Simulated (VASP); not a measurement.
Input of a VASP 6.6.1 run:

The input INCAR:

```
PREC     = Accurate       # precision mode
ENCUT    = 600            # plane-wave cutoff, eV
EDIFF    = 1E-7           # SCF threshold, eV
ISMEAR   = 0              # smearing method
SIGMA    = 0.03           # smearing width, eV
LREAL    = False          # projectors in reciprocal space
LASPH    = True           # aspherical terms in the spheres
NELM     = 80             # most SCF steps
ALGO     = Normal         # electronic algorithm
ISIF     = 3              # what is computed and relaxed
LWAVE    = False          # write WAVECAR
LCHARG   = False          # write CHGCAR
GGA      = PE             # functional
IVDW     = 12             # dispersion correction
IBRION   = 2              # ionic algorithm
NSW      = 90             # ionic steps
EDIFFG   = -0.005         # ionic threshold
LATTICE_CONSTRAINTS= .TRUE. .TRUE. .FALSE.
KPAR     = 4
```

The input KPOINTS:

```
regular mesh
0
Gamma
  12 12 1
```

Contents of POSCAR:

```
GaS                                     
1.0
    3.5886706749      0.0000000000      0.0000000000
   -1.7943353374      3.1078799677      0.0000000000
    0.0000000000      0.0000000000     30.4000000000
  S               Ga            
     4     4
Direct
     0.3333333300000021    0.6666666699999979    0.2962094272372830
     0.3333333300000021    0.6666666699999979    0.4487843735923544
     0.6666666699999979    0.3333333300000021    0.5512156264076454
     0.6666666699999979    0.3333333300000021    0.7037905727627169
     0.6666666699999979    0.3333333300000021    0.3322302368366791
     0.6666666699999979    0.3333333300000021    0.4128786615754565
     0.3333333300000021    0.6666666699999979    0.5871213384245434
     0.3333333300000021    0.6666666699999979    0.6677697631633207
```

Potentials or basis: VASP PAW PBE potentials, release 64 (S, Ga_d).

Launch:

```bash
$ cat potpaw_PBE.64/S/POTCAR potpaw_PBE.64/Ga_d/POTCAR > POTCAR
$ mpirun -np 4 vasp_std > vasp.out
```

Task: What does it give for the relaxed volume?

Result: 42.36 Å³/atom.

Task: What does it give for the relaxed cell?

Result: a = 3.588 Å, b = 3.588 Å, c = 30.400 Å, α = 90.00°, β = 90.00°, γ = 120.00°.

Final structure:
```xyz
8
Lattice="3.5878 0.0000 0.0000 -1.7939 3.1071 0.0000 0.0000 0.0000 30.4000" Properties=species:S:1:pos:R:3 pbc="T T T"
S     0.0000    2.0714    9.0051
S     0.0000    2.0714   13.6425
S     1.7939    1.0357   16.7575
S     1.7939    1.0357   21.3949
Ga    1.7939    1.0357   10.1003
Ga    1.7939    1.0357   12.5512
Ga    0.0000    2.0714   17.8488
Ga    0.0000    2.0714   20.2997
```

Run time: the PBE+D3(BJ) cell relaxation behind this (8 atoms in its input) took 6.7 min (wall time) on 4 MPI ranks of Intel Xeon Platinum 8375C (Ice Lake). The host was shared, so the time is rough.
